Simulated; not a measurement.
LuBe13: field gradients at two levels of theory

Cell: a Materials Project structure (computed, not necessarily an observed phase).

```cif
data_LuBe13
_symmetry_space_group_name_H-M 'Fm-3c'
_symmetry_Int_Tables_number 226
_cell_length_a 10.1184
_cell_length_b 10.1184
_cell_length_c 10.1184
_cell_angle_alpha 90.000
_cell_angle_beta 90.000
_cell_angle_gamma 90.000
loop_
_atom_site_label
_atom_site_type_symbol
_atom_site_symmetry_multiplicity
_atom_site_Wyckoff_symbol
_atom_site_fract_x
_atom_site_fract_y
_atom_site_fract_z
Lu Lu 8 a 0.2500 0.7500 0.7500
Be3 Be 96 i 0.0000 0.6147 0.6771
Be27 Be 8 b 0.0000 0.5000 0.5000
```

One atom of each set is listed; the run and its k-mesh use a cell of 28 atoms with edges of 7.15, 7.15, 7.15 Å.

First run. Method: Kohn–Sham DFT, PBE, plane waves and PAW, scalar-relativistic, 420 eV cutoff, Γ-centred 5×5×5 k-points, Fermi–Dirac smearing 0.05 eV.

```json
{"site": "Be3", "V_zz (10²¹ V/m²)": "0.14", "η": "0.79"}
```

Second run. The same atoms and settings, except that the functional is r2SCAN, the cutoff is 500 eV and the mesh is 6×6×6.

(1) What does the second run give?

Answers

(1) 

```
site  V_zz     η  change of V_zz
 Be3  0.14  0.62            0.00
```

No V_zz moves by more than 0.01. Where |V_zz| stays above 0.1, η moves most on Be3, from 0.79 to 0.62. Sites without a gradient aren't listed.

Of two timed runs behind this (inputs of 28 atoms), the shorter took 49 s of wall time and the longer 1.8 min, on one thread of Arm Neoverse V1. Launch command: `dft run input.yaml --threads 1 --pin off --max-ram 2560MiB --backend cpu --events-out ev --progress --plain --runs-dir out`. The hosts were shared, and the program was a development build.
